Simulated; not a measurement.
**CaSiO3 (Breyite): field gradients as cell or settings change**

More tests of how the quadrupolar parameters of CaSiO3 (Breyite) respond to changes of cell, atoms or settings. The cell is an entry of the Crystallography Open Database (COD). Its positions were relaxed in an earlier run. Planned: atom 28 (O) moved by 0.05 Å.

Program: an electronic-structure code. Level of theory: DFT, PBE, plane-wave PAW, default files, scalar-relativistic. These are calculated values, not measurements.

2 further runs of the same task are left out: 1 that didn't finish, 1 set aside as unsound or not needed.

## (1) Starting point

It takes space group P-1 (No. 2, triclinic). Conventional cell: a = 6.650 Å, b = 6.697 Å, c = 9.299 Å, α = 69.58°, β = 83.46°, γ = 76.23°. Ca (site symmetry 1) is surrounded by 8 O at 2.34 to 2.66 Å. Ca (site symmetry 1) has 6 O at 2.32 to 2.44 Å as nearest neighbours. Ca (site symmetry 1) has 6 O at 2.27 to 2.62 Å as nearest neighbours. Si (site symmetry 1) has 4 O at 1.61 to 1.68 Å as nearest neighbours. Si (site symmetry 1) has 4 O at 1.60 to 1.69 Å as nearest neighbours. O (site symmetry 1) is surrounded by 1 Si at 1.61 Å and 2 Ca at 2.32 to 2.39 Å. O (site symmetry 1) has 1 Si at 1.62 Å and 2 Ca at 2.32 to 2.37 Å as nearest neighbours. Only part of the 15 independent sites is listed.

Coordinates:

```cif
data_structure
_symmetry_space_group_name_H-M 'P 1'
_symmetry_Int_Tables_number 1
_cell_length_a 6.6501
_cell_length_b 6.6970
_cell_length_c 9.2986
_cell_angle_alpha 69.581
_cell_angle_beta 83.458
_cell_angle_gamma 76.226
_cell_volume 376.72
loop_
_atom_site_label
_atom_site_type_symbol
_atom_site_fract_x
_atom_site_fract_y
_atom_site_fract_z
_atom_site_occupancy
Ca1 Ca 0.73719 0.75647 0.00027 1
Ca2 Ca 0.26281 0.24353 0.99973 1
Ca3 Ca 0.57428 0.92054 0.33561 1
Ca4 Ca 0.42572 0.07946 0.66439 1
Ca5 Ca 0.91169 0.26788 0.35190 1
Ca6 Ca 0.08831 0.73212 0.64810 1
Si1 Si 0.45698 0.47626 0.30169 1
Si2 Si 0.54302 0.52374 0.69831 1
Si3 Si 0.22874 0.72564 0.01561 1
Si4 Si 0.77126 0.27436 0.98439 1
Si5 Si 0.10647 0.83659 0.29480 1
Si6 Si 0.89353 0.16341 0.70520 1
O1 O 0.54522 0.22762 0.40456 1
O2 O 0.45478 0.77238 0.59544 1
O3 O 0.64022 0.61143 0.26366 1
O4 O 0.35978 0.38857 0.73634 1
O5 O 0.36229 0.49183 0.13752 1
O6 O 0.63771 0.50817 0.86248 1
O7 O 0.11247 0.65650 0.90439 1
O8 O 0.88753 0.34350 0.09561 1
O9 O 0.37246 0.90068 0.93990 1
O10 O 0.62754 0.09932 0.06010 1
O11 O 0.04324 0.80813 0.13585 1
O12 O 0.95676 0.19187 0.86415 1
O13 O 0.91132 0.88106 0.40797 1
O14 O 0.08868 0.11894 0.59203 1
O15 O 0.23320 0.02799 0.25729 1
O16 O 0.76680 0.97201 0.74271 1
O17 O 0.25286 0.59370 0.38891 1
O18 O 0.74714 0.40630 0.61109 1
```

The earlier run gave: gap on the mesh 4.87 eV, largest force 0.013 eV/Å, pressure 2.5 GPa.

The printed gradients, by site: the first 14 of 15.

```tsv
site	atoms	first shell	V_zz (10²¹ V/m²)	η	C_Q (MHz)
Ca1	1, 2	8 O at 2.34–2.66 Å	3.42	0.67	-3.37 (⁴³Ca)
Ca3	3, 4	6 O at 2.32–2.44 Å	2.26	0.74	-2.23 (⁴³Ca)
Ca5	5, 6	7 O at 2.27–2.89 Å	-4.17	0.95	4.11 (⁴³Ca)
Si7	7, 8	4 O at 1.61–1.68 Å	3.20	0.63	–
Si9	9, 10	4 O at 1.60–1.69 Å	-4.32	0.93	–
Si11	11, 12	4 O at 1.61–1.68 Å	3.11	0.42	–
O13	13, 14	1 Si at 1.61 Å; also 3 Ca at 2.32–2.49 Å	4.18	0.36	-2.58 (¹⁷O)
O15	15, 16	1 Si at 1.62 Å; also 3 Ca at 2.32–2.50 Å	4.53	0.27	-2.80 (¹⁷O)
O17	17, 18	2 Si at 1.68–1.69 Å, angle 123°; also 2 Ca at 2.65–3.28 Å, 2 Si at 3.20–3.21 Å	7.22	0.73	-4.46 (¹⁷O)
O19	19, 20	1 Si at 1.60 Å, 1 Ca at 2.27 Å; also 2 Ca at 2.57 Å	4.56	0.25	-2.82 (¹⁷O)
O21	21, 22	1 Si at 1.61 Å; also 3 Ca at 2.44–2.47 Å	4.57	0.04	-2.83 (¹⁷O)
O23	23, 24	2 Si at 1.67–1.69 Å, angle 121°; also 1 Ca at 2.66 Å	7.12	0.83	-4.40 (¹⁷O)
O25	25, 26	1 Si at 1.61 Å; also 3 Ca at 2.34–2.46 Å	3.77	0.43	-2.33 (¹⁷O)
O27	27, 28	1 Si at 1.62 Å; also 3 Ca at 2.33–2.62 Å	4.31	0.19	-2.67 (¹⁷O)
```

V_zz is the principal component of the electric field gradient with the largest magnitude, η = (V_xx − V_yy)/V_zz and C_Q = eQV_zz/h. Q values from Pyykkö, Mol. Phys. 116, 1328 (2018). A dash under C_Q marks elements without a common quadrupolar isotope.

## (2) Atom 28 (O) moved by 0.05 Å

The input, input.yaml:

```yaml
crystal:
  lattice:
    - [6.6501, 0.0, 0.0]
    - [1.5945071218, 6.5044105066, 0.0]
    - [1.0594035342, 3.0804726326, 8.7093234221]
  atoms:
    - { symbol: Ca, position: [0.7371905088, 0.7564746891, 0.0002670224] }
    - { symbol: Ca, position: [0.2628094912, 0.2435253109, 0.9997329776] }
    - { symbol: Ca, position: [0.5742849591, 0.920536251, 0.3356098355] }
    - { symbol: Ca, position: [0.4257150409, 0.079463749, 0.6643901645] }
    - { symbol: Ca, position: [0.9116923916, 0.2678799163, 0.3518974939] }
    - { symbol: Ca, position: [0.0883076084, 0.7321200837, 0.6481025061] }
    - { symbol: Si, position: [0.4569829215, 0.476262911, 0.3016859557] }
    - { symbol: Si, position: [0.5430170785, 0.523737089, 0.6983140443] }
    - { symbol: Si, position: [0.2287350764, 0.7256350064, 0.0156072772] }
    - { symbol: Si, position: [0.7712649236, 0.2743649936, 0.9843927228] }
    - { symbol: Si, position: [0.1064662594, 0.8365906392, 0.2948001814] }
    - { symbol: Si, position: [0.8935337406, 0.1634093608, 0.7051998186] }
    - { symbol: O, position: [0.5452160424, 0.2276177971, 0.4045581688] }
    - { symbol: O, position: [0.4547839576, 0.7723822029, 0.5954418312] }
    - { symbol: O, position: [0.6402218074, 0.611430674, 0.263657859] }
    - { symbol: O, position: [0.3597781926, 0.388569326, 0.736342141] }
    - { symbol: O, position: [0.3622909191, 0.4918328738, 0.1375168205] }
    - { symbol: O, position: [0.6377090809, 0.5081671262, 0.8624831795] }
    - { symbol: O, position: [0.1124729534, 0.656500579, 0.9043874408] }
    - { symbol: O, position: [0.8875270466, 0.343499421, 0.0956125592] }
    - { symbol: O, position: [0.3724609444, 0.900683247, 0.9398960453] }
    - { symbol: O, position: [0.6275390556, 0.099316753, 0.0601039547] }
    - { symbol: O, position: [0.043244961, 0.808129864, 0.1358488513] }
    - { symbol: O, position: [0.956755039, 0.191870136, 0.8641511487] }
    - { symbol: O, position: [0.911317809, 0.8810614293, 0.4079707538] }
    - { symbol: O, position: [0.088682191, 0.1189385707, 0.5920292462] }
    - { symbol: O, position: [0.2332046006, 0.0279928374, 0.2572921558] }
    - { symbol: O, position: [0.7649522508, 0.9796942543, 0.7427078442] }
    - { symbol: O, position: [0.2528630563, 0.5936968598, 0.388914169] }
    - { symbol: O, position: [0.7471369437, 0.4063031402, 0.611085831] }
kpoints:
  mp_grid: { grid: [4, 4, 3] }
scf:
  occupations: { method: fermi_dirac, width: 0.02 }
hamiltonian:
  xc: pbe
  pseudopotentials: { kind: paw }
output:
  forces: true
  stress: true
  populations: true
  efg:
    quadrupole_moments_barn: { Ca: -0.0408, O: -0.02558 }
    contact_densities: true
```

Run with:

```sh
$ dft run input.yaml --threads 1 --pin off --max-ram 3072MiB --backend cpu --events-out ev --progress --plain --runs-dir out
```

The log of the run:

```text
Warning: RAYON_NUM_THREADS=1 ignored (pool sized by the plan → 1); use --threads N
Engine: dft, aarch64-unknown-linux-gnu
Pseudopotentials: kind: paw
Pseudopotential: Ca, paw, valence charge 10, recommended cutoff 420 eV (normal), Ca.paw
Pseudopotential: Si, paw, valence charge 4, recommended cutoff 420 eV (normal), Si.paw
Pseudopotential: O, paw, valence charge 6, recommended cutoff 420 eV (normal), O.paw
Functional definition: PBE
  parameter kappa = 0.804
  parameter beta = 0.06672455060314922
  exchange = pbe_x(kappa = kappa, mu = beta*pi^2/3)
  correlation = pbe_c(beta = beta)
Crystal: 30 atoms, lattice volume = 376.722 Å³
Basis set: ecut = 420 eV, 7377 PW (Γ), exchange–correlation on 90×90×128 points (8 copies of the dense FFT grid, shifted against one another)
Bands: 126, of which v1, the nominal top of the filled ones, is band 96 counted from 1 (95 counted from 0)
Symmetry: 1 space group operations
Space group: P1 (ITA 1), of the structure as read, at distance tolerance 7.2e-5 Å
k-points: 26 of 48 (time reversal used)
Non-local potential: Ca, projectors of the file, l = 0: 3, l = 1: 2, l = 2: 2
Non-local potential: Si, projectors of the file, l = 0: 2, l = 1: 2, l = 2: 2
Non-local potential: O, projectors of the file, l = 0: 2, l = 1: 2, l = 2: 1
PAW form: soft (Blöchl's): semilocal exchange-correlation on the pseudo side does not see the compensation charge
PAW one-centre angular grid: Ca, 110 points (default); XC on 64 Gauss nodes
PAW one-centre angular grid: Si, 110 points (default); XC on 64 Gauss nodes
PAW one-centre angular grid: O, 110 points (default); XC on 64 Gauss nodes
Initial density: superposition of atomic densities (neutral atoms: chi_scale 0, normalization atom), corrected by the library's trained network
Initial wavefunctions: pseudopotential atomic-orbital guess
Functional: x = pbe(κ = 0.804, μ = 0.2195149727645171), c = pbe(β = 0.06672455060314922)
SCF iter   1: F=—  HF=-24975.191459 eV  |F-HF|=—  |Δ(HF+E_count)|=         —  Δρ=1.72e-3  dr2=1.54e-2  ethr=1.77e-3  ⟨swp⟩=8.2  Hψ=16583  notcnv=0  defer=302
preconditioner: auto → Resta (q_TF=auto, 2.438 Å⁻¹)  ε∞=3.5  [insulator: Δε(μ)=4.871 eV  Ē_g=16.360 eV  σ=0.020 eV  W_gap=1.00  n_scr=100 (ndim 8)  ℏωp=25.7 eV  f_vac=0.040  D(μ)=0.00/eV (n_scr^D=0)  ε∞_Penn≈3.5]
SCF iter   2: F=—  HF=-24975.197667 eV  |F-HF|=—  |Δ(HF+E_count)|=   6.21e-3  Δρ=9.34e-4  dr2=2.59e-3  ethr=8.02e-6  ⟨swp⟩=2.6  Hψ=6182  notcnv=0  defer=651
SCF iter   3: F=—  HF=-24975.198495 eV  |F-HF|=—  |Δ(HF+E_count)|=   8.28e-4  Δρ=4.20e-4  dr2=8.35e-4  ethr=1.35e-6  ⟨swp⟩=2.0  Hψ=3938  notcnv=0  defer=651
[... 2 lines left out ...]
SCF iter   6: F=—  HF=-24975.198940 eV  |F-HF|=—  |Δ(HF+E_count)|=   5.42e-6  Δρ=3.66e-5  dr2=3.72e-6  ethr=4.04e-9  ⟨swp⟩=2.0  Hψ=5007  notcnv=0  defer=651
SCF iter   7: F=—  HF=-24975.198939 eV  |F-HF|=—  |Δ(HF+E_count)|=   6.50e-7  Δρ=6.03e-6  dr2=1.33e-7  ethr=1.94e-9  ⟨swp⟩=2.0  Hψ=4399  notcnv=0  defer=651
SCF iter   8: F=-24975.198939 eV  HF=-24975.198939 eV  |F-HF|=3.54e-8  |Δ(HF+E_count)|=   9.69e-8  Δρ=4.51e-6  dr2=6.41e-8  ethr=5.21e-11  ⟨swp⟩=13.6  Hψ=17312  notcnv=0
SCF 1 converged in 8 iterations: F = -24975.198939 eV  dr2 = 6.41e-8
SCF converged after 8 iterations
Free energy (F): -24975.198939 eV
Harris-Foulkes:  -24975.198939 eV  (|F-HF|=3.54e-8)
Internal energy: -24975.198939 eV  (E = F + TS)
E sigma→0 (E₀):  -24975.198939 eV
Fermi energy:    8.023047 eV
--- Per-component energies (eV) ---
  E_band       = -945.275252
  E_kinetic    = 5148.548218
  E_local      = -11075.939890  (includes V_loc(G=0)·N_el)
  E_nonlocal   = 1389.722949
  E_hartree    = 3843.501329
  E_xc         = -2510.047044
  E_vxc        = -3038.591997  (∫ρ·V_xc dr)
  E_paw        = -11081.776909  (= ΣΔE_a)
  E_vpaw       = -1056.049071  (= ΣTr[D̂ρ^β])
  E_aug_tail   = 0.045060  (compensation charges beyond the density's cutoff)
  E_ewald      = -10689.252653
  E_smearing   = -0.000000  (= −TS)
  E_closure    = -0.000000  (closes the sum)
[... 54 lines left out ...]
            electrostatic potential = -1358.129895 V   contact ρ = 12802.997913 e/Å³
  atom   9  Si V_zz =    -4.315846   η = 0.9287   by run symmetry: allowed
            electrostatic potential = -1358.176138 V   contact ρ = 12803.103410 e/Å³
  atom  10  Si V_zz =    -4.313457   η = 0.9266   by run symmetry: allowed
            electrostatic potential = -1358.198134 V   contact ρ = 12803.103660 e/Å³
  atom  11  Si V_zz =    +3.107206   η = 0.4191   by run symmetry: allowed
            electrostatic potential = -1358.180620 V   contact ρ = 12803.137848 e/Å³
  atom  12  Si V_zz =    +3.442396   η = 0.5958   by run symmetry: allowed
            electrostatic potential = -1358.370232 V   contact ρ = 12803.145033 e/Å³
  atom  13  O  V_zz =    +4.191316   η = 0.3579   by run symmetry: allowed   C_q = -2.5924 MHz
            electrostatic potential = -622.613838 V   contact ρ = 2155.736589 e/Å³
  atom  14  O  V_zz =    +4.145142   η = 0.3473   by run symmetry: allowed   C_q = -2.5639 MHz
            electrostatic potential = -622.607713 V   contact ρ = 2155.739339 e/Å³
  atom  15  O  V_zz =    +4.534206   η = 0.2675   by run symmetry: allowed   C_q = -2.8045 MHz
            electrostatic potential = -622.725973 V   contact ρ = 2155.838756 e/Å³
  atom  16  O  V_zz =    +4.527058   η = 0.2642   by run symmetry: allowed   C_q = -2.8001 MHz
            electrostatic potential = -622.739686 V   contact ρ = 2155.835910 e/Å³
  atom  17  O  V_zz =    +7.224054   η = 0.7337   by run symmetry: allowed   C_q = -4.4682 MHz
            electrostatic potential = -621.592571 V   contact ρ = 2155.071311 e/Å³
  atom  18  O  V_zz =    +7.198181   η = 0.7356   by run symmetry: allowed   C_q = -4.4522 MHz
            electrostatic potential = -621.593226 V   contact ρ = 2155.061644 e/Å³
  atom  19  O  V_zz =    +4.560846   η = 0.2632   by run symmetry: allowed   C_q = -2.8210 MHz
            electrostatic potential = -622.758162 V   contact ρ = 2155.881800 e/Å³
  atom  20  O  V_zz =    +4.550510   η = 0.2513   by run symmetry: allowed   C_q = -2.8146 MHz
            electrostatic potential = -622.786158 V   contact ρ = 2155.894866 e/Å³
  atom  21  O  V_zz =    +4.566737   η = 0.0367   by run symmetry: allowed   C_q = -2.8246 MHz
            electrostatic potential = -622.794884 V   contact ρ = 2155.928764 e/Å³
  atom  22  O  V_zz =    +4.581373   η = 0.0225   by run symmetry: allowed   C_q = -2.8337 MHz
            electrostatic potential = -622.809116 V   contact ρ = 2155.920161 e/Å³
  atom  23  O  V_zz =    +7.130599   η = 0.8263   by run symmetry: allowed   C_q = -4.4104 MHz
            electrostatic potential = -621.526715 V   contact ρ = 2155.139435 e/Å³
  atom  24  O  V_zz =    +7.144454   η = 0.7977   by run symmetry: allowed   C_q = -4.4190 MHz
            electrostatic potential = -621.579364 V   contact ρ = 2155.099891 e/Å³
  atom  25  O  V_zz =    +3.789208   η = 0.4324   by run symmetry: allowed   C_q = -2.3437 MHz
            electrostatic potential = -622.502812 V   contact ρ = 2155.985638 e/Å³
  atom  26  O  V_zz =    +3.711821   η = 0.4161   by run symmetry: allowed   C_q = -2.2958 MHz
            electrostatic potential = -622.527280 V   contact ρ = 2155.975986 e/Å³
  atom  27  O  V_zz =    +4.312019   η = 0.1933   by run symmetry: allowed   C_q = -2.6671 MHz
            electrostatic potential = -622.768617 V   contact ρ = 2155.981817 e/Å³
  atom  28  O  V_zz =    +3.531141   η = 0.2330   by run symmetry: allowed   C_q = -2.1841 MHz
            electrostatic potential = -622.808711 V   contact ρ = 2155.756293 e/Å³
  atom  29  O  V_zz =    +6.929730   η = 0.6789   by run symmetry: allowed   C_q = -4.2862 MHz
            electrostatic potential = -621.542401 V   contact ρ = 2155.318706 e/Å³
  atom  30  O  V_zz =    +6.969398   η = 0.6551   by run symmetry: allowed   C_q = -4.3107 MHz
            electrostatic potential = -621.612773 V   contact ρ = 2155.263578 e/Å³
--- Band table (eV; the first three rows and the last of 26) ---
[... 4 lines left out ...]
--- Löwdin populations: 30 sites ---
  site symbol       q [e]
     0     Ca      8.2638
     1     Ca      8.2637
     2     Ca      8.2685
     3     Ca      8.2681
     4     Ca      8.2366
     5     Ca      8.2363
     6     Si      2.4092
     7     Si      2.4097
     8     Si      2.4202
     9     Si      2.4203
    10     Si      2.4370
    11     Si      2.4303
    12      O      7.0226
    13      O      7.0230
    14      O      7.0380
    15      O      7.0382
    16      O      6.8320
    17      O      6.8331
    18      O      7.0142
    19      O      7.0138
    20      O      7.0083
    21      O      7.0088
    22      O      6.8279
    23      O      6.8301
    24      O      7.0235
    25      O      7.0244
    26      O      7.0290
    27      O      7.0292
    28      O      6.8194
    29      O      6.8222
  spilling = 0.014055 (of n_electrons = 192.000000)
```

It took 3.6 min on 1 thread of Arm Neoverse V2, shared host; peak memory 1.1 GiB.

The run ends with gap on the mesh 4.88 eV, largest force 1.291 eV/Å, pressure 2.8 GPa.

Beside the values of step 1 (V_zz in 10²¹ V/m²; 11 of 30 rows, with the four largest changes of size):

| site | atoms | V_zz, PBE relaxed | V_zz, moved | η, PBE relaxed | η, moved |
| --- | --- | --- | --- | --- | --- |
| Ca1 | 1 | 3.42 | 3.32 | 0.67 | 0.61 |
| Ca1 | 2 | 3.42 | 3.41 | 0.67 | 0.68 |
| Ca3 | 3 | 2.26 | 2.25 | 0.74 | 0.74 |
| Ca3 | 4 | 2.26 | 2.29 | 0.74 | 0.80 |
| Ca5 | 5 | -4.17 | -4.17 | 0.95 | 0.95 |
| Ca5 | 6 | -4.17 | -4.26 | 0.95 | 0.87 |
| Si7 | 7 | 3.20 | 3.21 | 0.63 | 0.63 |
| Si7 | 8 | 3.20 | 3.19 | 0.63 | 0.62 |
| Si9 | 9 | -4.32 | -4.32 | 0.93 | 0.93 |
| Si11 | 12 | 3.11 | 3.44 | 0.42 | 0.60 |
| O27 | 28 | 4.31 | 3.53 | 0.19 | 0.23 |

The sizes of the gradients above 0.15 moved by 0.2 % in the median, 18 % at the site that moves most (small gradients counted from 0.15; O27, 4.31 to 3.53).

## (3) Simulated spectra, from step 2

These are for the changed cell of step 2 (atom 28 (O) moved by 0.05 Å, ions not relaxed; gap on the mesh 4.88 eV, largest force 1.291 eV/Å, pressure 2.8 GPa).

⁴³Ca (I = 7/2, Q = -40.80 mb) at 14.1 T, Larmor frequency 40.5 MHz. Second-order quadrupolar shifts of the central transition; chemical shifts are not computed, so all sites share one zero.

| site | count | C_Q (MHz) | η | ν_Q (MHz) | δ_QIS (ppm) |
| --- | --- | --- | --- | --- | --- |
| Ca1 | 1 | -3.28 | 0.61 | 0.234 | -18.8 |
| Ca2 | 1 | -3.36 | 0.68 | 0.240 | -20.3 |
| Ca3 | 1 | -2.22 | 0.74 | 0.159 | -9.1 |
| Ca4 | 1 | -2.26 | 0.80 | 0.161 | -9.7 |
| Ca5 | 1 | 4.12 | 0.95 | 0.294 | -34.4 |
| Ca6 | 1 | 4.20 | 0.87 | 0.300 | -34.6 |

⁴³Ca central transition, under fast magic-angle spinning:

kHz, intensity and a bar:
```
     -3.3          0 
     -3.1          1 
     -3.0          3 #
     -2.8          5 #
     -2.7          5 ##
     -2.5          6 ##
     -2.4          6 ##
     -2.2          6 ##
     -2.1          7 ##
     -1.9          8 ###
     -1.8         15 ####
     -1.6         30 #########
     -1.5         37 ###########
     -1.3         33 ##########
     -1.2         30 #########
     -1.0         42 #############
     -0.9         48 ##############
     -0.7         60 ##################
     -0.6         67 ####################
     -0.4        100 ##############################
     -0.3         80 ########################
     -0.1         55 #################
      0.0         15 ####
      0.2          0
```

## (4) Results

| quantity | value |
| --- | --- |
| state (step 1) | gap on the mesh 4.87 eV, largest force 0.013 eV/Å, pressure 2.5 GPa |
| V_zz by site, step 1 (10²¹ V/m²) | O17 7.22, Si9 -4.32, Ca5 -4.17 (the largest of each element) |
| largest C_Q in size, step 1 | 4.46 MHz, ¹⁷O at O17 |
| step 2 (atom 28 (O) moved by 0.05 Å) against step 1 | 0.2 % in the median, 18 % at the site that moves most (small gradients counted from 0.15; O27, 4.31 to 3.53) |

**Reading.** The largest gradient sits at O17 (2 Si at 1.68–1.69 Å, angle 123°; also 2 Ca at 2.65–3.28 Å, 2 Si at 3.20–3.21 Å). Against step 1, step 2 (atom 28 (O) moved by 0.05 Å) moves the gradients by up to 18 % at the worst site (0.2 % in the median). For step 2: at 14.1 T the ⁴³Ca line of the largest coupling listed spans about 3.1 kHz under magic-angle spinning and 10 kHz static, from the quadrupolar part alone (no shift anisotropy).

These are semilocal Kohn-Sham gaps, which aren't the measured quantity. Such gaps usually fall short of the measured ones.
